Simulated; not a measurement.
This session for a comparison of magnetic orders of FeCo, space group Pm-3m with the program's Python interface holds a mistake.

The cells in order, each with its output:

```python
import dft as az
import numpy as np
```

```python
def count_gap(report):
    # lowest empty less highest filled band, counting bands; zero where they overlap
    return max(report.get("gap_by_band_count_ev") or 0.0, 0.0)
```

```python
CELL = [
    [2.857, 0.0, 0.0],
    [0.0, 2.857, 0.0],
    [0.0, 0.0, 2.857],
]
ATOMS = [
    ("Fe", [0.4285, 0.4285, 0.4285]),
    ("Co", [0.0, 0.0, 0.0]),
]
```

```python
def with_moments(moments):
    crystal = az.Crystal(lattice=az.Lattice.of(CELL))
    for (symbol, position), moment in zip(ATOMS, moments):
        crystal = crystal.atom(symbol, position, moment=moment or None)
    return crystal
```

```python
# starting moments in muB, one an atom
orders = {
    "FM": [3.5, 2.5],
    "AFM": [3.5, -2.5],
}
```

```python
rows = []
for label, moments in orders.items():
    job = (
        with_moments(moments).calculation()
        .functional(az.Functional.PBE)
        .pseudopotentials("paw")
        .basis(550)
        .kpoints(mesh=(10, 10, 10))
        .occupations(az.OccupationsMethod.FERMI_DIRAC, width=0.05)
        .scf(max_iterations=60)
        .spin("collinear")
        .band_table()
    )
    summary = job.run(threads=1, pin="off").report
    rows.append((label, summary["free_energy_ev"], summary["magnetization_mub"], summary["absolute_magnetization_mub"], max(abs(m) for m in summary["site_moments_mub"]), count_gap(summary)))
    print(label, "site moments:", [round(m, 2) for m in summary["site_moments_mub"]])
```

    FM site moments: [2.58, 1.76]
    RunWarning: the starting moments were not kept: 1 of 2 ended reversed and 1 kept their direction, counting a site from 0.1 μB. The largest reversed, site 1 (counted from 0, in the order of the report's site_moments_mub), started with -2.5 μB and closes at +1.8e0 μB in its sphere. The SCF closed on another magnetic arrangement than the starting moments describe; that does not show which of the two [...]
    AFM site moments: [2.58, 1.76]

```python
# the same cell with no spin polarisation
plain = with_moments([0] * len(ATOMS)).calculation()
plain = plain.functional(az.Functional.PBE)
plain = plain.pseudopotentials("paw")
plain = plain.basis(550)
plain = plain.kpoints(mesh=(10, 10, 10))
plain = plain.occupations(az.OccupationsMethod.FERMI_DIRAC, width=0.05)
plain = plain.scf(max_iterations=60)
plain = plain.band_table()
summary = plain.run(threads=1, pin="off").report
rows.append(("NM", summary["free_energy_ev"], 0.0, 0.0, 0.0, count_gap(summary)))
```

```python
lowest = min(row[1] for row in rows)
rows = [(row[0], 1000 * (row[1] - lowest) / 2, *row[2:]) for row in sorted(rows, key=lambda row: row[1])]
print("         order  meV/magnetic atom         net muB    absolute muB  largest site muB  gap by band count eV")
for row in rows:
    print(f"{str(row[0]):>14s}  {row[1]:17.2f}  {row[2]:14.3f}  {row[3]:14.3f}  {row[4]:16.3f}  {row[5]:20.3f}")
print("lowest of these starts:", rows[0][0])
```

             order  meV/magnetic atom         net muB    absolute muB  largest site muB  gap by band count eV
                FM               0.00           4.356           4.618             2.577                 0.000
               AFM               0.00           4.356           4.618             2.577                 0.000
                NM             466.59           0.000           0.000             0.000                 0.000
    lowest of these starts: FM

The session ran to its end, but the result can't be trusted. Why?

The fault: Cartesian positions are read as fractions. The correction:

```diff
--- before
+++ after
@@
 ATOMS = [
-    ("Fe", [0.4285, 0.4285, 0.4285]),
+    ("Fe", [0.5, 0.5, 0.5]),
     ("Co", [0.0, 0.0, 0.0]),
```

Run as a notebook:

(earlier cells as before)

**Cell 3**
```python
CELL = [
    [2.857, 0.0, 0.0],
    [0.0, 2.857, 0.0],
    [0.0, 0.0, 2.857],
]
ATOMS = [
    ("Fe", [0.5, 0.5, 0.5]),
    ("Co", [0.0, 0.0, 0.0]),
]
```

**Cell 4**
```python
def with_moments(moments):
    crystal = az.Crystal(lattice=az.Lattice.of(CELL))
    for (symbol, position), moment in zip(ATOMS, moments):
        crystal = crystal.atom(symbol, position, moment=moment or None)
    return crystal
```

**Cell 5**
```python
# starting moments in muB, one an atom
orders = {
    "FM": [3.5, 2.5],
    "AFM": [3.5, -2.5],
}
```

**Cell 6**
```python
rows = []
for label, moments in orders.items():
    job = (
        with_moments(moments).calculation()
        .functional(az.Functional.PBE)
        .pseudopotentials("paw")
        .basis(550)
        .kpoints(mesh=(10, 10, 10))
        .occupations(az.OccupationsMethod.FERMI_DIRAC, width=0.05)
        .scf(max_iterations=60)
        .spin("collinear")
        .band_table()
    )
    summary = job.run(threads=1, pin="off").report
    rows.append((label, summary["free_energy_ev"], summary["magnetization_mub"], summary["absolute_magnetization_mub"], max(abs(m) for m in summary["site_moments_mub"]), count_gap(summary)))
    print(label, "site moments:", [round(m, 2) for m in summary["site_moments_mub"]])
```
Output:
```text
FM site moments: [2.83, 1.84]
RunWarning: the starting moments were not kept: 1 of 2 ended reversed and 1 kept their direction, counting a site from 0.1 μB. The largest reversed, site 1 (counted from 0, in the order of the report's site_moments_mub), started with -2.5 μB and closes at +1.8e0 μB in its sphere. The SCF closed on another magnetic [...]
AFM site moments: [2.83, 1.84]
```

**Cell 7**
```python
# the same cell with no spin polarisation
plain = with_moments([0] * len(ATOMS)).calculation()
plain = plain.functional(az.Functional.PBE)
plain = plain.pseudopotentials("paw")
plain = plain.basis(550)
plain = plain.kpoints(mesh=(10, 10, 10))
plain = plain.occupations(az.OccupationsMethod.FERMI_DIRAC, width=0.05)
plain = plain.scf(max_iterations=60)
plain = plain.band_table()
summary = plain.run(threads=1, pin="off").report
rows.append(("NM", summary["free_energy_ev"], 0.0, 0.0, 0.0, count_gap(summary)))
```

**Cell 8**
```python
lowest = min(row[1] for row in rows)
rows = [(row[0], 1000 * (row[1] - lowest) / 2, *row[2:]) for row in sorted(rows, key=lambda row: row[1])]
print("         order  meV/magnetic atom         net muB    absolute muB  largest site muB  gap by band count eV")
for row in rows:
    print(f"{str(row[0]):>14s}  {row[1]:17.2f}  {row[2]:14.3f}  {row[3]:14.3f}  {row[4]:16.3f}  {row[5]:20.3f}")
print("lowest of these starts:", rows[0][0])
```
Output:
```text
         order  meV/magnetic atom         net muB    absolute muB  largest site muB  gap by band count eV
           AFM               0.00           4.567           4.830             2.833                 0.000
            FM               0.00           4.567           4.830             2.833                 0.000
            NM             612.87           0.000           0.000             0.000                 0.000
lowest of these starts: AFM
```

Caveats:
- The SCF didn't keep the moments it started from (some shrank, vanished or turned); what is printed is the state reached.
- For a metal this k-point mesh is coarse: on a finer one energies can move by several to tens of meV an atom and pressures by half a GPa or more, differences at one mesh by less.
- A gap by band count of zero or less means overlapping bands, a metal, and at an odd count of electrons it is no gap at all.
- The starting cell is as deposited in a crystallographic database; the results hold for this polymorph, which needn't be the stable one.
- Levels are Kohn-Sham eigenvalues on this mesh.
- Warnings are shown shortened and without file and line.
- Each row is the state reached from that start at the given structure, not necessarily the lowest of its order; other orders weren't tried.
- Run time: 21 s on 1 thread of Arm Neoverse V1, with other jobs on the host, peak memory 0.46 GiB.
